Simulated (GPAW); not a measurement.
Runs of GPAW 26.7.0 on Ti. Symmetry: P6_3/mmc, No. 194, hexagonal system. Conventional cell: a = 2.950 Å, b = 2.950 Å, c = 4.680 Å, α = 90.00°, β = 90.00°, γ = 120.00°. Ti (site symmetry -6m2) is surrounded by 12 Ti at 2.89 to 2.95 Å. 

```csv
level,gap on the mesh (eV),pressure (GPa),relaxed volume (Å³/atom)
PBEsol+D3,none,0.0,16.04
PBEsol,none,0.0,(a)
PBEsol+D3(BJ)+ATM,none,-0.1,16.00
PBEsol+D4,none,0.0,16.50
PBEsol+D3(BJ),none,-0.1,(b)
```

Alike in all rows: task relaxation of cell and atoms; potentials or basis PAW data sets generated in the run's folder for this functional, pw; no spin polarisation; cell relaxed; k mesh 9 × 9 × 5; cutoff (eV) 600; smearing fermi-dirac 0.05 eV.

Q: Fill in the values left out.

A: (a) 16.65; (b) 15.84.

Caveats: the real-space grid changes only in steps as the cell moves; pairwise dispersion overbinds metals, which lowers pressure and volume (some runs).

A gap of «none» marks a metal or a gap under the smearing width.

Run times: 5 timed runs behind this (inputs of 2 atoms) took 1.8 min of wall time each, on one thread of Arm Neoverse V1. Of these: PBEsol cell relaxation, 1.8 min; PBEsol+D3(BJ) cell relaxation, 1.8 min. The times give a sense of scale, and aren't a controlled comparison. The hosts were shared, so the times are rough.
